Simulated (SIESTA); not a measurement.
TiS2:

```
Ti S
1.0
     3.41200    0.00000    0.00000
    -1.70600    2.95488    0.00000
     0.00000    0.00000    5.69500
Ti S
1 2
Cartesian
  0.0000 0.0000 0.0000
  1.7060 0.9850 4.2713
  0.0000 1.9699 1.4238
```

Base run:

```yaml
Program: SIESTA 5.4.2
Functional: vdW-DF-cx
Potentials_or_basis: PseudoDojo 0.4 standard (PBE files)
Basis: DZP (energy shift 0.003 Ry; two zetas on semicore shells)
Grid_cutoff: 800 Ry
Energy_shift: 0.003 Ry
k_mesh: 9 × 9 × 5
Occupations: fermi-dirac, width 0.05 eV
Spin: no spin polarisation
```

Its results: band gap on the k mesh none (metal or under the smearing width); pressure -1.7 GPa; largest force 0.091 eV/Å.

Q: After a change of settings the same cell gave: band gap on the k mesh none (metal or under the smearing width); pressure 6.0 GPa; largest force 0.247 eV/Å. Which change was it?
A. functional from vdW-DF-cx to PBEsol; potentials or basis from PseudoDojo 0.4 standard (PBE files) to PseudoDojo 0.4 standard (PBEsol files)
B. functional from vdW-DF-cx to BLYP
C. functional from vdW-DF-cx to AM05; potentials or basis from PseudoDojo 0.4 standard (PBE files) to PseudoDojo 0.4 standard (PBEsol files)
D. functional from vdW-DF-cx to PBE; k mesh from 9 × 9 × 5 to 7 × 7 × 4

A: B.

Caveats: the potentials were made for another functional, which shifts forces and pressure; the basis of atomic orbitals isn't converged, which shifts pressures, moduli and gaps.

Run times: 6 timed runs behind this (inputs of 3 atoms) took 67 s to 4.2 min of wall time each (median 2.2 min), on one thread of Arm Neoverse V2 or Intel Xeon at 2.5 GHz (Skylake/Cascade Lake). For example: AM05 band structure, 2.2 min; PBEsol band structure, 2.2 min; BLYP band structure, 2.2 min; vdW-DF-cx band structure, 4.2 min. Each time covers all that its run computed. The hosts were shared, so the times are rough.
